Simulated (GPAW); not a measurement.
Runs of GPAW 26.7.0 on AlPt. Symmetry: Pm-3m, No. 221, cubic system. Conventional cell: a = 3.092 Å, b = 3.092 Å, c = 3.092 Å, α = 90.00°, β = 90.00°, γ = 90.00°. Pt (site symmetry m-3m) has 8 Al at 2.68 Å as nearest neighbours. Al (site symmetry m-3m) has 8 Pt at 2.68 Å as nearest neighbours. Measurements of this composition are mostly on another form, of space group No. 198.

| task | level | potentials or basis | cell | optimizer | fmax | max steps | target pressure | convergence | gap on the mesh (eV) | pressure (GPa) | V0 of scaled cells (Å³/atom) | B0 (GPa) |
| --- | --- | --- | --- | --- | --- | --- | --- | --- | --- | --- | --- | --- |
| relaxation of cell and atoms | PBEsol | PAW data sets generated in the run's folder for this functional, pw | relaxed to 20 GPa | BFGS | 0.02 eV/Å | 60 | 20 GPa | density=1e-05 forces=0.0001 | none | 19.8 | - | - |
| equation of state | LDA | the program's PAW data sets (release 1.2.1) made for this functional, pw | as given | - | - | - | - | - | - | - | 14.06 | (b) |
| relaxation of cell and atoms | PBEsol | PAW data sets generated in the run's folder for this functional, pw | relaxed to 30 GPa | BFGS | 0.02 eV/Å | 60 | 30 GPa | density=1e-05 forces=0.0001 | none | 30.0 | - | - |
| relaxation of cell and atoms | PBEsol | PAW data sets generated in the run's folder for this functional, pw | relaxed to 5 GPa | BFGS | 0.02 eV/Å | 60 | 5 GPa | density=1e-05 forces=0.0001 | none | 5.0 | - | - |
| band structure | LDA | the program's PAW data sets (release 1.2.1) made for this functional, pw | as given | - | - | - | - | - | - | -9.4 | - | - |
| band structure | PBEsol | PAW data sets generated in the run's folder for this functional, pw | as given | - | - | - | - | - | - | -5.2 | - | - |
| single point | PBEsol | PAW data sets generated in the run's folder for this functional, pw | as given | - | - | - | - | - | none | -5.2 | - | - |
| relaxation of cell and atoms | PBEsol | PAW data sets generated in the run's folder for this functional, pw | relaxed to 10 GPa | BFGS | 0.02 eV/Å | 60 | 10 GPa | density=1e-05 forces=0.0001 | none | 9.9 | - | - |
| relaxation of cell and atoms | PBEsol | PAW data sets generated in the run's folder for this functional, pw | relaxed | BFGS | 0.02 eV/Å | 60 | - | density=1e-05 forces=0.0001 | none | 0.1 | - | - |
| relaxation of cell and atoms | PBEsol | PAW data sets generated in the run's folder for this functional, pw | relaxed to 2 GPa | BFGS | 0.02 eV/Å | 60 | 2 GPa | density=1e-05 forces=0.0001 | none | 2.0 | - | - |
| equation of state | PBEsol | PAW data sets generated in the run's folder for this functional, pw | as given | - | - | - | - | - | - | - | (a) | 201 |
| single point | PBEsol | PAW data sets generated in the run's folder for this functional, pw | atoms moved at random, drawn with an rms of 0.05 Å | - | - | - | - | - | none | -4.7 | - | - |

Alike in all rows: no spin polarisation; k mesh 9 × 9 × 9; cutoff (eV) 600; smearing fermi-dirac 0.05 eV.

Q: Estimate the missing entries.

A: (a) 14.37; (b) 212.

Caveats: the real-space grid changes only in steps as the cell moves (some runs); spin-orbit coupling is left out, which moves the levels of the heavy elements (some runs).

A k mesh can miss the band edges, and the runs leave out spin-orbit coupling on Pt.

A gap of «none» marks a metal or a gap under the smearing width.

Wall time of the runs with 2 atoms in the input: LDA band structure, 26 s; PBEsol band structure, 29 s; PBEsol cell relaxation (6 runs), 23 to 39 s each; PBEsol single point (2 runs), 15 s to 1.8 min each; LDA equation of state, 76 s; PBEsol equation of state, 82 s. They ran on one thread of Arm Neoverse V2 or Intel Xeon 6975P-C (Granite Rapids). Each time covers all that its run computed. The hosts were shared with other jobs.
